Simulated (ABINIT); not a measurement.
Write the native input for ABINIT 10.8.3 (patched build) that does the following.

```yaml
Task: single point
Functional: HSE06
Potentials_or_basis: SPMS NC PBE v1.0
Cutoff: 599 eV
k_mesh: 3 × 3 × 3
Occupations: fermi-dirac, width 0.05 eV
Spin: no spin polarisation
Share_of_exact_exchange: 0.25
Most_SCF_steps: 60
```

Ag2S:

```xyz
3
Lattice="0.0000 3.1240 3.1240 3.1240 0.0000 3.1240 3.1240 3.1240 0.0000" Properties=species:S:1:pos:R:3 pbc="T T T"
Ag    1.5620    1.5620    1.5620
Ag    4.6860    4.6860    4.6860
S     0.0000    0.0000    0.0000
```

The cell is a database's computed one.

One way to write it, as run:

run.abi

```
# Pseudopotentials
pp_dirpath "./"
pseudos "47_Ag_19_1.9_2.5_pbe_n_v1.0.psp8, 16_S_6_1.8_1.9_pbe_n_v1.0.psp8"

# Structure
acell 8.3487839371 8.3487839371 8.3487839371
rprim
     0.0000000000     0.7071067812     0.7071067812
     0.7071067812     0.0000000000     0.7071067812
     0.7071067812     0.7071067812     0.0000000000
ntypat 2
znucl 47 16
natom 3
typat 1 1 2
xcart
     2.9517408683     2.9517408683     2.9517408683
     8.8552226049     8.8552226049     8.8552226049
     0.0000000000     0.0000000000     0.0000000000

# Plane-wave basis
ecut 22.0

# k points
kptopt 1
ngkpt 3 3 3
nshiftk 1
shiftk 0.0 0.0 0.0

# Exchange and correlation
ixc -428
hyb_mixing_sr 0.25

# Bands and occupations
nband 27
occopt 3
tsmear 0.05 eV

# SCF cycle
nstep 60
toldfe 1.0e-7

# Output
iomode 3
prtwf 0
prtden 0
prteig 0
prtebands 0
enunit 1
```

Potentials or basis: SPMS NC PBE v1.0.

The run is started by

```console
$ mpirun --bind-to none -np 4 abinit run.abi > log 2>&1
```

Results of the run:

The pressure is -0.6 GPa, the band gap on the k mesh is none (metal or under the smearing width) and the valence electrons inside the program's atomic spheres are Ag 16.39; S 3.85.

Caveat: the k mesh is coarse (spacing up to 0.58 Å⁻¹), so the values aren't converged, least of all with exact exchange; exact exchange is summed on a coarse mesh, which widens gaps by tenths of an eV; Libxc's HSE differs a little from that of other programs; the potentials were made for another functional, which shifts forces and pressure.

Wall time 25 min on 4 MPI ranks on Arm Neoverse N1 (shared host), peak memory 0.4 GiB a rank.
